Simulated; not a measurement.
SrMn2P2:

```
Sr Mn P
1.0
     3.85173    0.00000    0.00000
    -1.92586    3.33569    0.00000
     0.00000    0.00000    7.12575
Sr Mn P
1 2 2
Direct
  0.00000 0.00000 0.00000
  0.33333 0.66667 0.61223
  0.66667 0.33333 0.38777
  0.33333 0.66667 0.29406
  0.66667 0.33333 0.70594
```

The cell is a database's computed one.

| Property | Result |
| --- | --- |
| Program | unnamed code |
| Task | relaxation of cell and atoms |
| Functional | LDA |
| Potentials or basis | built-in PAW |
| Cutoff | 420 eV (not typed: the program's choice for these potentials) |
| k mesh | 8 × 8 × 4 |
| Occupations | fermi-dirac, width 0.05 eV |
| Spin | collinear spin, ferromagnetic start |
| Starting moments | [0.0, 4.0, 4.0, 0.0, 0.0] μB |

At the start: volume 18.31 Å³/atom.

Problem. Where does the relaxation end?

Solution. It ends after 7 steps and the volume is 16.72 Å³/atom (-8.7 %); space group P-3m1 (No. 164, to 0.05 Å); moment 2.61 μB per cell.

The path:
```tsv
step	energy change (eV)	largest force (eV/Å)	volume (Å³)
1	0.0000	0.6172	91.55
2	-0.1920	0.7454	84.27
3	-0.2522	0.2089	83.54
4	-0.2582	0.0923	83.71
5	-0.2611	0.0201	83.62
6	-0.2612	0.0019	83.62
7	-0.2600	0.0021	83.62
```

Final structure:
```cif
data_structure
_symmetry_space_group_name_H-M 'P 1'
_symmetry_Int_Tables_number 1
_cell_length_a 3.7243
_cell_length_b 3.7243
_cell_length_c 6.9608
_cell_angle_alpha 90.000
_cell_angle_beta 90.000
_cell_angle_gamma 120.000
_cell_volume 83.62
loop_
_atom_site_label
_atom_site_type_symbol
_atom_site_fract_x
_atom_site_fract_y
_atom_site_fract_z
_atom_site_occupancy
Sr1 Sr 0.00000 0.00000 0.00000 1
Mn1 Mn 0.33333 0.66667 0.61384 1
Mn2 Mn 0.66667 0.33333 0.38616 1
P1 P 0.33333 0.66667 0.29968 1
P2 P 0.66667 0.33333 0.70032 1
```

Caveat: the plane-wave basis is chosen anew once the cell has moved, so the energies of steps on either side of that aren't comparable; only a ferromagnetic start was run, and an antiferromagnetic order may lie lower in energy; the PAW data sets come from PBE, with cores solved anew for the run's functional, which leaves a small shift of forces and pressure.

The LDA cell relaxation behind this (5 atoms in its input) took 56 s (wall time) on 2 threads of Intel Xeon Platinum 8259CL (Skylake/Cascade Lake), with a peak memory of 0.56 GiB. Launch command: `dft run input.yaml --threads 2 --pin off --max-ram 5632MiB --backend cpu --events-out ev --progress --plain --runs-dir out`. The host was shared, and the program was a development build.
